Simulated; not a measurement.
## YTl, one cell by several methods

```
CELL_PARAMETERS angstrom
3.77760 0.00000 0.00000
0.00000 3.77760 0.00000
0.00000 0.00000 3.77760
ATOMIC_POSITIONS crystal
Y 0.50000 0.50000 0.50000
Tl 0.00000 0.00000 0.00000
```

Atoms are numbered in the order listed.

Structure from Materials Project entry mp-11575 (possibly hypothetical), not relaxed further.

Spin–orbit coupling is left out, though it moves levels of the heavy atoms by tenths of an eV or more.

All numbers are computed: DFT, r2SCAN, PAW with the program's default frozen-core files, scalar-relativistic; DFT, r2SCAN, all-electron PAW with datasets made for the crystal, scalar-relativistic; DFT, r2SCAN, all-electron LAPW, scalar-relativistic.

For PAW: a Γ-centred 11×11×11 k mesh, Fermi–Dirac smearing of 0.08 eV, cutoff 500 eV, no spin polarisation; the PAW files were made with PBE, and the program remakes their frozen cores for this functional. The crystal-made all-electron datasets (AE datasets) take a cutoff of 260 eV at this cell. LAPW targets a basis error of 0.5 meV/atom. The runs share mesh, smearing and spin set-up. Plane-wave (PAW) pressures include the program's estimate of the Pulay term.

Stress and pressure are positive in compression.

Levels count from the Fermi level.

| quantity | PAW | AE datasets | LAPW |
| --- | --- | --- | --- |
| pressure (GPa) | 0.10 | 0.11 | 0.11 |
| highest filled level at Γ (eV) | -0.133 | -0.133 | -0.133 |
| lowest empty level at Γ (eV) | 3.048 | 3.047 | 3.047 |
| highest filled level at X (eV) | -4.387 | -4.387 | -4.387 |
| lowest empty level at X (eV) | 0.046 | 0.046 | 0.045 |

PAW's pressure differs from the LAPW value by about 0.01 GPa or less.

Run times: 3 timed runs behind this (inputs of 2 atoms) needed 32 to 71 s of wall time each, on one thread (processor not recorded). The program was a development build.
